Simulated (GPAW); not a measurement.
# GaSb (F-43m) in GPAW: further runs, part 2 of 3

GPAW 26.7.0.

### 4 Band structure, PBE

Input file run.py:

```python
from ase import Atoms
from ase.dft.bandgap import bandgap
from ase.io import write
from ase.units import GPa
from gpaw import GPAW, PW, setup_paths

setup_paths.insert(0, '.')

atoms = Atoms(['Sb', 'Ga'],
              cell=[[0.0, 3.059, 3.059],
                    [3.059, 0.0, 3.059],
                    [3.059, 3.059, 0.0]],
              scaled_positions=[[0.75, 0.75, 0.75],
                                [0.0, 0.0, 0.0]],
              pbc=True)

calc = GPAW(mode=PW(600),
            xc='PBE',
            kpts={'size': (6, 6, 6), 'gamma': True},
            occupations={'name': 'fermi-dirac', 'width': 0.05},
            nbands=18,
            convergence={'density': 1e-05, 'energy': 1e-05},
            maxiter=150,
            txt='gpaw.txt')
atoms.calc = calc
energy = atoms.get_potential_energy()
forces = atoms.get_forces()
stress = atoms.get_stress()
calc.write('gs.gpw')
write('result.traj', atoms)
print(f'Energy: {energy:.6f} eV')
print('Forces (eV/A):')
print(forces.round(4))
print('Stress (GPa):', (stress / GPa).round(3))
print('Fermi level:', round(calc.get_fermi_level(), 4), 'eV')
print(f'Gap: {bandgap(calc)[0]:.4f} eV, direct: {bandgap(calc, direct=True)[0]:.4f} eV')

path = atoms.cell.bandpath('GXWKGLUWLK,UX', npoints=80, eps=1e-4)
bs_calc = calc.fixed_density(kpts=path, symmetry='off', nbands=30,
                             convergence={'bands': 'CBM+6.0', 'eigenstates': 1e-6}, txt='bands.txt')
bs = bs_calc.band_structure()
bs.write('bs.json')
print(f'Gap on the path: {bandgap(bs_calc)[0]:.4f} eV')
```

Potentials or basis: PAW data sets generated in the run's folder for this functional, pw.

Command:

```
$ gpaw-setup -f PBE Ga Sb
$ OMP_NUM_THREADS=1 python run.py
```

gpaw.txt:

```text
__  _  _
 | _ |_)|_||  |
 |__||  | ||/\| - 26.7.0

Input parameters:
  mode=PW(ecut=600.0),
  convergence={'density': 1e-05, 'energy': 1e-05},
  kpts=MonkhorstPack(size=(6, 6, 6), gamma=True),
  maxiter=150,
  nbands=18,
  occupations=Occupations(name='fermi-dirac', width=0.05),
  xc=XC(name='PBE')

Diagonalizing LCAO Hamiltonian
Converting LCAO to pw mode

                     Sb

       Ga

Atoms  # Å, Bohr magnetons
|   | symbol |        x |        y |        z |    initial magnetic moments |
|---|--------|----------|----------|----------|-----------------------------|
| 0 |     Sb | 4.588500 | 4.588500 | 4.588500 | ( 0.0000,  0.0000,  0.0000) |
| 1 |     Ga | 0.000000 | 0.000000 | 0.000000 | ( 0.0000,  0.0000,  0.0000) |

Unit cell  # Å
| periodic |        x |        y |        z |  lengths |    angles |
|----------|----------|----------|----------|----------|-----------|
|      yes | 0.000000 | 3.059000 | 3.059000 | 4.326079 | 60.000000 |
|      yes | 3.059000 | 0.000000 | 3.059000 | 4.326079 | 60.000000 |
|      yes | 3.059000 | 3.059000 | 0.000000 | 4.326079 | 60.000000 |

Number of symmetries: 24
Symmetry operations  # r_c * U_cc + t_c -> r_c
|    | kind |            matrix            |
|----|------|------------------------------|
|  0 |  E   |  1, 0, 0,  0, 1, 0,  0, 0, 1 |
|  1 |  σ   |  1, 0, 0,  0, 0, 1,  0, 1, 0 |
|  2 |  σ   |  1, 0,-1,  0, 1,-1,  0, 0,-1 |
|  3 |  C3  |  1, 0,-1,  0, 0,-1,  0, 1,-1 |
|  4 |  C3  |  1,-1, 0,  0,-1, 1,  0,-1, 0 |
|  5 |  σ   |  1,-1, 0,  0,-1, 0,  0,-1, 1 |
|  6 |  σ   |  0, 1, 0,  1, 0, 0,  0, 0, 1 |
|  7 |  C3  |  0, 1, 0,  0, 0, 1,  1, 0, 0 |
|  8 |  C2  |  0, 1,-1,  1, 0,-1,  0, 0,-1 |
|  9 |  S4  |  0, 1,-1,  0, 0,-1,  1, 0,-1 |
| 10 |  C3  |  0, 0, 1,  1, 0, 0,  0, 1, 0 |
| 11 |  σ   |  0, 0, 1,  0, 1, 0,  1, 0, 0 |
| 12 |  S4  |  0, 0,-1,  1, 0,-1,  0, 1,-1 |
| 13 |  C3  |  0, 0,-1,  0, 1,-1,  1, 0,-1 |
| 14 |  S4  |  0,-1, 1,  1,-1, 0,  0,-1, 0 |
| 15 |  C2  |  0,-1, 1,  0,-1, 0,  1,-1, 0 |
| 16 |  C3  |  0,-1, 0,  1,-1, 0,  0,-1, 1 |
| 17 |  S4  |  0,-1, 0,  0,-1, 1,  1,-1, 0 |
| 18 |  S4  | -1, 1, 0, -1, 0, 1, -1, 0, 0 |
| 19 |  C3  | -1, 1, 0, -1, 0, 0, -1, 0, 1 |
| 20 |  C3  | -1, 0, 1, -1, 1, 0, -1, 0, 0 |
| 21 |  S4  | -1, 0, 1, -1, 0, 0, -1, 1, 0 |
| 22 |  σ   | -1, 0, 0, -1, 1, 0, -1, 0, 1 |
| 23 |  C2  | -1, 0, 0, -1, 0, 1, -1, 1, 0 |

BZ-sampling:
  Number of BZ points: 216
  Number of IBZ points: 16

  Monkhorst-Pack size: [6, 6, 6]
  Monkhorst-Pack shift: [0.08333333333333333, 0.08333333333333333, 0.08333333333333333]

K-points  # in reciprocal-cell coordinates
|     |                                coordinates |     weight |
|-----|--------------------------------------------|------------|
|   0 | (  0.00000000,   0.00000000,   0.00000000) | 0.00462963 |
|   1 | (  0.16666667,   0.16666667,   0.00000000) | 0.02777778 |
|   2 | (  0.16666667,   0.16666667,   0.16666667) | 0.03703704 |
|   3 | (  0.33333333,   0.16666667,   0.16666667) | 0.05555556 |
|   4 | (  0.33333333,   0.33333333,  -0.33333333) | 0.05555556 |
|   5 | (  0.33333333,   0.33333333,   0.00000000) | 0.02777778 |
|   6 | (  0.33333333,   0.33333333,   0.16666667) | 0.11111111 |
|   7 | (  0.33333333,   0.33333333,   0.33333333) | 0.03703704 |
|   8 | (  0.50000000,   0.33333333,  -0.33333333) | 0.11111111 |
|   9 | (  0.50000000,   0.33333333,  -0.16666667) | 0.05555556 |
| ... |                                            |            |
|  15 | (  0.50000000,   0.50000000,   0.50000000) | 0.01851852 |

Plane wave coefficients: 1932
Cutoff: 600.0 eV

Spin-components: 1 (collinear spins)
Bands:           18
Projectors:      11
Spin-degeneracy: 2
Datatype:        complex128

Parallelization:
  kpt:    1
  domain: 1
  band:   1

Density:
  Valence electrons: 18.0
  Components: 1
  Grid points: [25 25 25]
  Charge: 0.0  # |e|

Potential:
  Grid points: [25 25 25]

species:
  Sb:
    name:    Antimony
    Z:       51.0
    valence: 15
    core:    36
    charge:  0.0  # [|e|]
    compensation charges:
      type: gauss
      rc: 0.36  # [Å]
      lmax: 2
    cutoffs:
      filter: 2.23  # [Å]
      core: 2.23  # [Å]
    projectors
    | kind |    occ | energy [eV] | rcut [Å] |
    |------|--------|-------------|----------|
    |   5s |  2.000 |     -12.815 |    1.154 |
    |   5p |  3.000 |      -4.830 |    1.233 |
    |   4d | 10.000 |     -33.514 |    1.196 |
    |    s |        |      14.396 |    1.154 |
    |    p |        |      22.381 |    1.233 |
    |    d |        |      -6.303 |    1.196 |

    Using partial waves for Sb as LCAO basis

  Ga:
    name:    Gallium
    Z:       31.0
    valence: 3
    core:    28
    charge:  0.0  # [|e|]
    compensation charges:
      type: gauss
      rc: 0.37  # [Å]
      lmax: 2
    cutoffs:
      filter: 2.06  # [Å]
      core: 4.17  # [Å]
    projectors
    | kind |    occ | energy [eV] | rcut [Å] |
    |------|--------|-------------|----------|
    |   4s |  2.000 |      -8.945 |    1.164 |
    |   4p |  1.000 |      -2.580 |    1.164 |
    |    s |        |      18.266 |    1.164 |
    |    p |        |      24.631 |    1.164 |
    |    d |        |       0.000 |    1.164 |

    Using partial waves for Ga as LCAO basis

Reference energy: -229166.231961  # eV

eigensolver:
  PPCG
  Converge bands: occupied
  niter=2

density mixing:
  MSR1-Mixer
  Pratt-step length: 0.05
  Maximum mixing coefficient: 0.75
  Old densities: 10
  SVD Regularization: 0.005
  Good broyden scale: 1.0
  Trust region scale: 1.0
  Backstep threshold: 4.0
  History deletion threshold: 6.0
  Fourier metric: weight=20.0, sigma=0.015

occupation numbers:
  Fermi-Dirac:
    width: 0.0500  # eV

poisson solver:
  ecut: 4800.0  # eV

xc functional:
  name: PBE with 2 nearest neighbor stencil

convergence criteria:
- Maximum integral of absolute [dens]ity change: 1e-05 electrons / valence electron
- Maximum [total energy] change in last 3 cyles: 1e-05 eV / valence electron
- Maximum integral of absolute [eigenst]ate change: 4e-08 eV^2 / valence electron
maximum number of iterations: 150

SCF iterations
|iter     | |      energy | eigst |  dens |
|---------|-|-------------|-------|-------|
|iter:   1| |   -7.632005 | +0.22 |       |
|iter:   2| |   -7.635086 | -2.03 | -1.28 |
|iter:   3| |   -7.617452 | -2.47 | -1.31 |
|iter:   4| |   -7.619513 | -3.15 | -1.84 |
|iter:   5| |   -7.619893 | -4.23 | -2.59 |
|iter:   6| |   -7.620026 | -4.89 | -2.97 |
|iter:   7| |   -7.620027c| -6.66 | -4.12 |
|iter:   8| |   -7.620027c| -7.46c| -4.56 |
|iter:   9| |   -7.620027c| -8.24c| -5.39c|

Converged in 9 steps
Energy contributions relative to reference atoms: (reference = -229166.231961)

Energy contributions:
  Kinetic:          12.417842
  Coulomb:         -10.869701
  Zero:              0.192845
  External:          0.000000
  Xc:               -9.360542
  Entropy:          -0.000942
  Spinorbit:         0.000000
  ----------------------------
  Free energy:      -7.620498
  Extrapolated:     -7.620027

dipole moment: (-11.041373, -11.041373, -11.041373)  # |e|*Ang

Fermi level: 4.970
Eigenvalues  # (at kpt = [0.000, 0.000, 0.000])
| band index |      eig [eV] | occ [0-2] |
|------------|---------------|-----------|
|          0 |       -23.854 |     2.000 |
|          1 |       -23.854 |     2.000 |
|          2 |       -23.854 |     2.000 |
|          3 |       -23.837 |     2.000 |
|          4 |       -23.837 |     2.000 |
|          5 |        -6.556 |     2.000 |
|          6 |         4.886 |     1.686 |
|          7 |         4.886 |     1.686 |
|          8 |         4.886 |     1.686 |
|          9 |         4.976 |     0.938 |
|         10 |         7.700 |     0.000 |
|         11 |         7.700 |     0.000 |
|         12 |         7.700 |     0.000 |
|         13 |        10.740 |     0.000 |
|         14 |        13.609 |     0.000 |
|         15 |        13.609 |     0.000 |
|         16 |        14.428 |     0.000 |
|         17 |        14.428 |     0.000 |

Gap: 0.090 eV
Transition (v -> c):
  (s=0, k=0, n=8, [0.00, 0.00, 0.00]) -> (s=0, k=0, n=9, [0.00, 0.00, 0.00])
No difference between direct/indirect transitions

Forces  # eV/Ang
|        x |       y |        z |
|----------|---------|----------|
| -0.00000 | 0.00000 | -0.00000 |  # Sb   0
| -0.00000 | 0.00000 | -0.00000 |  # Ga   1

Stress tensor  # eV/Ang^3
|         x |         y |         z |
|-----------|-----------|-----------|
| -0.014887 | -0.000000 | -0.000000 |
| -0.000000 | -0.014887 |  0.000000 |
| -0.000000 |  0.000000 | -0.014887 |

# Writing to gs.gpw (mode='')
```

Results:

```yaml
Free_energy: -7.6205 eV
Pressure: 2.4 GPa
Band_gap_on_the_k_mesh: 0.09 eV, direct
Band_gap_along_the_path: 0.09 eV, direct
```

Levels at the corners of the path, in eV from the valence-band top:
```
point  band 5  band 6  band 7  band 8  band 9  band 10  band 11  band 12  band 13  band 14
    Γ  -28.72  -11.44    0.00    0.00    0.00     0.09     2.81     2.81     2.81     5.85
    X  -28.72   -9.06   -6.76   -2.56   -2.56     0.93     1.27     8.75     8.75    10.12
    W  -28.72   -9.03   -6.62   -3.34   -3.11     3.72     4.35     4.45     4.80     9.94
    K  -28.72   -9.13   -6.58   -3.60   -2.18     1.43     3.91     6.66     6.86     7.59
    Γ  -28.72  -11.44    0.00    0.00    0.00     0.09     2.81     2.81     2.81     5.85
    L  -28.72   -9.87   -6.33   -1.15   -1.15     0.44     3.79     3.79     6.51     9.40
    U  -28.72   -9.13   -6.58   -3.60   -2.18     1.43     3.91     6.66     6.86     7.59
    W  -28.72   -9.03   -6.62   -3.34   -3.11     3.72     4.35     4.45     4.80     9.94
    L  -28.72   -9.87   -6.33   -1.15   -1.15     0.44     3.79     3.79     6.51     9.40
    K  -28.72   -9.13   -6.58   -3.60   -2.18     1.43     3.91     6.66     6.86     7.59
    U  -28.72   -9.13   -6.58   -3.60   -2.18     1.43     3.91     6.66     6.86     7.59
    X  -28.72   -9.06   -6.76   -2.56   -2.56     0.93     1.27     8.75     8.75    10.12
```

Caveat: spin-orbit coupling is left out, which moves the levels of the heavy elements.

### 5 Equation of state, LDA

Input file run.py:

```python
import spglib
from ase import Atoms
from ase.eos import EquationOfState
from ase.io import Trajectory, read
from ase.units import GPa
from gpaw import GPAW, PW

atoms = read('GaSb.cif')
cell, positions, numbers = spglib.find_primitive(
    (atoms.cell[:], atoms.get_scaled_positions(), atoms.numbers), symprec=1e-4)
atoms = Atoms(numbers, cell=cell, scaled_positions=positions, pbc=True)

traj = Trajectory('eos.traj', 'w')
volumes, energies = [], []
for x in [0.94, 0.96, 0.98, 1.0, 1.02, 1.04, 1.06]:
    a = atoms.copy()
    a.set_cell(atoms.cell * x**(1 / 3), scale_atoms=True)
    calc = GPAW(mode=PW(800),
                xc='LDA',
                kpts={'size': (6, 6, 6), 'gamma': True},
                occupations={'name': 'fermi-dirac', 'width': 0.05},
                setups='hgh',
                nbands=-9,
                convergence={'density': 1e-05, 'energy': 1e-05},
                maxiter=150,
                txt=f'eos-{x:.2f}.txt')
    a.calc = calc
    energies.append(a.get_potential_energy(force_consistent=True))
    volumes.append(a.get_volume())
    p = -a.get_stress()[:3].mean() / GPa
    calc.write(f'eos-{x:.2f}.gpw')
    traj.write(a)
    print(f'{x:.2f} {volumes[-1]:10.4f} A^3 {energies[-1]:14.6f} eV {p:9.3f} GPa', flush=True)

v0, e0, B = EquationOfState(volumes, energies, eos='birchmurnaghan').fit()
print(f'V0 = {v0:.4f} A^3, E0 = {e0:.6f} eV, B0 = {B / GPa:.2f} GPa')
```

Input file GaSb.cif:

```cif
data_GaSb
_cell_length_a 6.11800000
_cell_length_b 6.11800000
_cell_length_c 6.11800000
_cell_angle_alpha 90.00000000
_cell_angle_beta 90.00000000
_cell_angle_gamma 90.00000000
_space_group_name_H-M_alt 'F-43m'
_space_group_name_Hall 'F -4 2 3'
_space_group_IT_number 216
loop_
_space_group_symop_operation_xyz
'x,y,z'
'y,-x,-z'
'-x,-y,z'
'-y,x,-z'
'x,-y,-z'
'y,x,z'
'-x,y,-z'
'-y,-x,z'
'z,x,y'
'-z,y,-x'
'z,-x,-y'
'-z,-y,x'
'-z,x,-y'
'z,y,x'
'-z,-x,y'
'z,-y,-x'
'y,z,x'
'-x,-z,y'
'-y,z,-x'
'x,-z,-y'
'-y,-z,x'
'x,z,y'
'y,-z,-x'
'-x,z,-y'
'x,y+1/2,z+1/2'
'y,-x+1/2,-z+1/2'
'-x,-y+1/2,z+1/2'
'-y,x+1/2,-z+1/2'
'x,-y+1/2,-z+1/2'
'y,x+1/2,z+1/2'
'-x,y+1/2,-z+1/2'
'-y,-x+1/2,z+1/2'
'z,x+1/2,y+1/2'
'-z,y+1/2,-x+1/2'
'z,-x+1/2,-y+1/2'
'-z,-y+1/2,x+1/2'
'-z,x+1/2,-y+1/2'
'z,y+1/2,x+1/2'
'-z,-x+1/2,y+1/2'
'z,-y+1/2,-x+1/2'
'y,z+1/2,x+1/2'
'-x,-z+1/2,y+1/2'
'-y,z+1/2,-x+1/2'
'x,-z+1/2,-y+1/2'
'-y,-z+1/2,x+1/2'
'x,z+1/2,y+1/2'
'y,-z+1/2,-x+1/2'
'-x,z+1/2,-y+1/2'
'x+1/2,y,z+1/2'
'y+1/2,-x,-z+1/2'
'-x+1/2,-y,z+1/2'
'-y+1/2,x,-z+1/2'
'x+1/2,-y,-z+1/2'
'y+1/2,x,z+1/2'
'-x+1/2,y,-z+1/2'
'-y+1/2,-x,z+1/2'
'z+1/2,x,y+1/2'
'-z+1/2,y,-x+1/2'
'z+1/2,-x,-y+1/2'
'-z+1/2,-y,x+1/2'
'-z+1/2,x,-y+1/2'
'z+1/2,y,x+1/2'
'-z+1/2,-x,y+1/2'
'z+1/2,-y,-x+1/2'
'y+1/2,z,x+1/2'
'-x+1/2,-z,y+1/2'
'-y+1/2,z,-x+1/2'
'x+1/2,-z,-y+1/2'
'-y+1/2,-z,x+1/2'
'x+1/2,z,y+1/2'
'y+1/2,-z,-x+1/2'
'-x+1/2,z,-y+1/2'
'x+1/2,y+1/2,z'
'y+1/2,-x+1/2,-z'
'-x+1/2,-y+1/2,z'
'-y+1/2,x+1/2,-z'
'x+1/2,-y+1/2,-z'
'y+1/2,x+1/2,z'
'-x+1/2,y+1/2,-z'
'-y+1/2,-x+1/2,z'
'z+1/2,x+1/2,y'
'-z+1/2,y+1/2,-x'
'z+1/2,-x+1/2,-y'
'-z+1/2,-y+1/2,x'
'-z+1/2,x+1/2,-y'
'z+1/2,y+1/2,x'
'-z+1/2,-x+1/2,y'
'z+1/2,-y+1/2,-x'
'y+1/2,z+1/2,x'
'-x+1/2,-z+1/2,y'
'-y+1/2,z+1/2,-x'
'x+1/2,-z+1/2,-y'
'-y+1/2,-z+1/2,x'
'x+1/2,z+1/2,y'
'y+1/2,-z+1/2,-x'
'-x+1/2,z+1/2,-y'
loop_
_atom_site_label
_atom_site_type_symbol
_atom_site_symmetry_multiplicity
_atom_site_Wyckoff_symbol
_atom_site_fract_x
_atom_site_fract_y
_atom_site_fract_z
_atom_site_occupancy
Sb1 Sb 4 c 0.2500000000 0.2500000000 0.2500000000 1
Ga1 Ga 4 a 0.0000000000 0.0000000000 0.0000000000 1
```

Potentials or basis: HGH pseudopotentials, pw.

Command:

```
$ OMP_NUM_THREADS=1 python run.py
```

It converged, with:

```
Equilibrium volume : 26.63 Å³/atom (rough: see the caveat)
Bulk modulus       : 54 GPa (rough)
```

Energy against volume, from the lowest point:
| volume (Å³/atom) | energy (meV/atom) |
| --- | --- |
| 26.907 | 0.00 |
| 27.480 | 3.72 |
| 28.052 | 11.09 |
| 28.625 | 21.53 |
| 29.197 | 34.64 |
| 29.770 | 50.26 |
| 30.342 | 68.17 |

Caveat: the minimum lies near or beyond the end of the volumes run; HGH potentials are hard and often keep d shells in the core, so these values are rough. The run has no spin-orbit coupling, so splittings on Sb are missing.

(Continued in part 3 of 3.)
